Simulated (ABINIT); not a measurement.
The system is Tl2S.

```
Tl S
1.0
     4.05000    0.00000    0.00000
    -2.02500    3.50740    0.00000
     0.00000    0.00000    6.06333
Tl S
2 1
Direct
  0.66667 0.33333 0.27420
  0.33333 0.66667 0.72580
  0.00000 0.00000 0.00000
```

The cell comes from a database or a generator and needn't be the stable form of this composition.

- Program: ABINIT 10.8.3 (patched build)
- Task: single point
- Functional: PBE
- Potentials or basis: JTH PAW PBE v2.0
- Cutoff: 599 eV
- k mesh: 8 × 8 × 5
- Occupations: fermi-dirac, width 0.05 eV
- Spin: no spin polarisation

On this cell: pressure 3.6 GPa; largest force 0.154 eV/Å; band gap on the k mesh none (metal or under the smearing width).

The same run follows on a disturbed copy (atoms moved at random, drawn with an rms of 0.05 Å):

```xyz
3
Lattice="4.0500 0.0000 0.0000 -2.0250 3.5074 0.0000 0.0000 0.0000 6.0633" Properties=species:S:1:pos:R:3 pbc="T T T"
Tl    2.0429    1.1873    1.5989
Tl   -0.0222    2.3155    4.4401
S     0.0124    0.0302   -0.0394
```

**Question.** What does the disturbed cell give?

**Answer.** The energy (extrapolated to zero smearing) moves by +12.5 meV/atom; pressure 4.6 GPa; largest force 0.573 eV/Å; band gap on the k mesh none (metal or under the smearing width).

Forces in eV/Å, atoms in the order of the input:
```
Tl  -0.025 -0.001  0.430
Tl   0.065  0.104 -0.559
S   -0.041 -0.103  0.130
```

Stress tensor (GPa, compression positive):
```
 4.52 -0.10 -0.19
-0.10  4.78 -0.24
-0.19 -0.24  4.47
```

Of two timed runs behind this (PBE single point; inputs of 3 atoms), the shorter needed 2 min of wall time and the longer 11 min, on one thread of Arm Neoverse V1. Launch command: `abinit run.abi > log 2>&1`. The hosts were shared with other jobs.
